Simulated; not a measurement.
Runs of the program on GaN. It takes space group F-43m (No. 216, cubic). The conventional cell has a = 4.507 Å, b = 4.507 Å, c = 4.507 Å, α = 90.00°, β = 90.00°, γ = 90.00°. Around Ga (site symmetry -43m) lie 4 N at 1.95 Å. N (site symmetry -43m) is surrounded by 4 Ga at 1.95 Å. The cell is a database's computed one.

```tsv
task	level	potentials or basis	k mesh	cutoff (eV)	basis error allowed	gap on the mesh (eV)	pressure (GPa)
band structure	r2SCAN	all-electron LAPW, scalar-relativistic	10 × 10 × 10	422	0.001 eV/atom	2.15	-1.1
single point	PBEsol	all-electron LAPW, scalar-relativistic	10 × 10 × 10	421	0.001 eV/atom	1.68	-1.1
single point	PBE0	all-electron PAW datasets made for the crystal	6 × 6 × 6	490	-	3.67	(b)
single point	HSE06	all-electron PAW datasets made for the crystal	6 × 6 × 6	490	-	2.98	(a)
```

Alike in all rows: no spin polarisation; cell as given; smearing fermi-dirac 0.05 eV.

Question: Fill in the values left out.

Answer: (a) -1.2; (b) -1.4.

A k mesh can miss the band edges, and the runs leave out spin-orbit coupling on Ga.

The runs don't all hold the same shells in valence.

Runs at the PBE level aren't shown here.

Wall times with 2 atoms in the input: PBEsol single point, 37 s; r2SCAN band structure, 55 s; PBE0 single point, 3.8 min; HSE06 single point, 3.9 min. They ran on one thread of AMD EPYC 7R43 (Zen 3) or Intel Xeon at 2.5 GHz (Skylake/Cascade Lake). This isn't a like-for-like benchmark. The hosts were shared, so the times are rough. The program was a development build.
